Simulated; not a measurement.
The system is SiO2.

```xyz
6
Lattice="-2.4773 2.4773 3.6557 2.4773 -2.4773 3.6557 2.4773 2.4773 -3.6557" Properties=species:S:1:pos:R:3 pbc="T T T"
Si    0.0000    2.4773    1.8278
Si    0.0000    0.0000    0.0000
O    -0.4795    3.7159    0.9139
O    -1.2386    1.9978    2.7418
O     1.2386    2.9568    2.7418
O     0.4795    1.2386    0.9139
```

The cell comes from a database or a generator and needn't be the stable form of this composition.

A run of the program on this cell left the log below. Logs are shortened: lines on timing, memory, paths and dates and some standing lists are left out, and cuts for length are marked.

```text
Warning: RAYON_NUM_THREADS=4 ignored (pool sized by the plan → 4); use --threads N
hamiltonian.pseudopotentials.datasets: crystal makes datasets for this crystal and solves the spheres of its atoms anew in each pass: cutoff 560.0 eV, the density's 2800.0 eV; for an error of 0.50 meV an atom under PBE, 3.0 meV for the cell; an energy difference from a run of another recipe may be off by several times the error for the cell, under r2SCAN by more, where some 0.1 meV an atom stays at smaller errors; O in spheres of 0.847 Å, 6 of its electrons in bands; Si in spheres of 0.762 Å, 4 of its electrons in bands, 8 on its site; only band paths and densities of states list, in semicore columns, the levels of the semicore shells that are solved separately: 2s of Si, 2p of Si
Engine: dft, x86_64-unknown-linux-gnu
Pseudopotentials: kind: all_electron
Pseudopotential: Si, paw, valence charge 12, recommended cutoff 560 eV (normal), crystal/all_electron/pbe/scalar/gaussian/Si, Koelling and Harmon's equation, gaussian nucleus
Pseudopotential: O, paw, valence charge 6, recommended cutoff 560 eV (normal), crystal/all_electron/pbe/scalar/gaussian/O, Koelling and Harmon's equation, gaussian nucleus
Functional definition: PBE
  parameter kappa = 0.804
  parameter beta = 0.06672455060314922
  exchange = pbe_x(kappa = kappa, mu = beta*pi^2/3)
  correlation = pbe_c(beta = beta)
Crystal: 6 atoms, lattice volume = 89.739 Å³
Basis set: ecut = 560 eV, 2711 PW (Γ), exchange–correlation on 90×90×90 points (8 copies of the dense FFT grid, shifted against one another)
Bands: 22, of which v1, the nominal top of the filled ones, is band 16 counted from 1 (15 counted from 0)
Symmetry: 8 space group operations
Space group: I-42d (ITA 122), of the structure as read, at distance tolerance 4.5e-5 Å
k-points: 59 of 512 (time reversal used)
Non-local potential: Si, projectors of the file, l = 0: 1, l = 1: 1
Non-local potential: O, projectors of the file, l = 0: 1, l = 1: 2
PAW form: soft (Blöchl's): semilocal exchange-correlation on the pseudo side does not see the compensation charge
PAW one-centre angular grid: Si, 110 points (default); XC on its mesh's 1805 points in the sphere
PAW one-centre angular grid: O, 110 points (default); XC on its mesh's 1889 points in the sphere
Initial density: superposition of atomic densities (neutral atoms: chi_scale 0, normalization atom)
Initial wavefunctions: pseudopotential atomic-orbital guess
[... 36 lines left out ...]
  E_ewald      = -2241.613635
  E_smearing   = -0.000000  (= −TS)
  E_closure    = 8425.133767  (closes the sum)
  Σ components = -23984.865746   (vs F -23984.865746, Δ=0.00e0)
  The terms above E_closure are by the made datasets' own strengths, without shells solved beside the bands.
--- Forces (eV/Å), atoms counted from 1 ---
  atom   1  Si     0.00000000     0.00000000    -0.00000000
  atom   2  Si     0.00000000    -0.00000000     0.00000000
  atom   3  O     -0.27090183    -0.00000000    -0.00000000
  atom   4  O     -0.00000000    -0.27090183    -0.00000000
  atom   5  O     -0.00000000     0.27090183     0.00000000
  atom   6  O      0.27090183     0.00000000     0.00000000
  max |Σ_I F_I| component: 5.55e-17 eV/Å
--- Stress (GPa, compression-positive) ---
        4.477082      -0.000000       0.000000
       -0.000000       4.477082       0.000000
        0.000000       0.000000       4.338287
  P = ⅓ Tr σ = 4.4308 GPa (44.308 kbar)
  It holds what live shells' own plane waves past their cutoff add
--- PAW observables at the nuclei: V_zz in 10²¹ V/m², potentials from the cell's mean, atoms counted from 1 ---
  atom   1  Si V_zz =    -0.082238   η = 0.0000   by run symmetry: allowed
            electrostatic potential = -1353.382754 V   contact ρ = 12810.187914 e/Å³
  atom   2  Si V_zz =    -0.082238   η = 0.0000   by run symmetry: allowed
            electrostatic potential = -1353.382754 V   contact ρ = 12810.187914 e/Å³
  atom   3  O  V_zz =    +8.987365   η = 0.1686   by run symmetry: allowed
            electrostatic potential = -617.625737 V   contact ρ = 2154.021589 e/Å³
  atom   4  O  V_zz =    +8.987365   η = 0.1686   by run symmetry: allowed
            electrostatic potential = -617.625737 V   contact ρ = 2154.021587 e/Å³
  atom   5  O  V_zz =    +8.987365   η = 0.1686   by run symmetry: allowed
            electrostatic potential = -617.625737 V   contact ρ = 2154.021587 e/Å³
  atom   6  O  V_zz =    +8.987365   η = 0.1686   by run symmetry: allowed
            electrostatic potential = -617.625737 V   contact ρ = 2154.021589 e/Å³
--- Band table (eV; the first three rows and the last of 59) ---
  k-point 0: bands = ["-17.8299", "-15.7510", "-15.7510", "-15.6913", "-7.8369", "-4.1351", "-4.1351", "-3.8685", "-1.1660", "-0.7345", "-0.2280", "-0.2280", "-0.1740", "0.6674", "1.3662", "1.3662", "7.2974", "10.2257", "12.0366", "12.0366"]
  k-point 1: bands = ["-17.7663", "-15.8556", "-15.7549", "-15.6992", "-7.6750", "-4.2747", "-4.0568", "-3.7838", "-1.2076", "-0.6813", "-0.4179", "-0.2378", "-0.2310", "0.6979", "1.3185", "1.3204", "7.6303", "10.4245", "11.4914", "11.9055"]
  k-point 2: bands = ["-17.5808", "-16.1352", "-15.7632", "-15.7203", "-7.2277", "-4.6297", "-3.8499", "-3.6232", "-1.3178", "-0.7895", "-0.5759", "-0.4112", "-0.2054", "0.7198", "1.1959", "1.2107", "8.4935", "10.8799", "11.1659", "11.6649"]
  k-point 58: bands = ["-16.9101", "-16.9101", "-15.7846", "-15.7846", "-5.6856", "-5.6856", "-3.5532", "-3.5532", "-1.1210", "-1.1210", "-0.7178", "-0.7178", "-0.1062", "-0.1062", "1.0483", "1.0483", "10.3007", "10.3007", "11.6599", "11.6599"]
```

Problem. Write the input and the command behind it.

Solution. Electric field gradients with PBE, no spin polarisation. The files as run (others can give the same):

input.yaml
```yaml
crystal:
  lattice:
    - [-2.4772904627, 2.4772904627, 3.6556712422]
    - [2.4772904627, -2.4772904627, 3.6556712422]
    - [2.4772904627, 2.4772904627, -3.6556712422]
  atoms:
    - { symbol: Si, position: [0.75, 0.25, 0.5] }
    - { symbol: Si, position: [0.0, 0.0, 0.0] }
    - { symbol: O, position: [0.875, 0.02821387, 0.65321387] }
    - { symbol: O, position: [0.77821387, 0.125, 0.15321387] }
    - { symbol: O, position: [0.97178613, 0.625, 0.84678613] }
    - { symbol: O, position: [0.375, 0.22178613, 0.34678613] }
kpoints:
  mp_grid: { grid: [8, 8, 8] }
scf:
  occupations: { method: fermi_dirac, width: 0.05 }
hamiltonian:
  xc: pbe
  pseudopotentials: { kind: all_electron, datasets: crystal }
output:
  forces: true
  stress: true
  eigenvalues: true
  efg: {}
  elf: true
  volumetric_format: npy
```

Potentials or basis: all-electron PAW datasets made for the crystal.
Launch:
```console
$ dft run input.yaml --threads 4 --pin off --max-ram 12288MiB --backend cpu --events-out ev --progress --plain --runs-dir out
```

Cost: the run behind this (6 atoms in its input) took 44 s (wall time) on 4 threads of AMD EPYC (Zen 3), with a peak memory of 1.3 GiB. The host was shared with other jobs. The program was a development build.
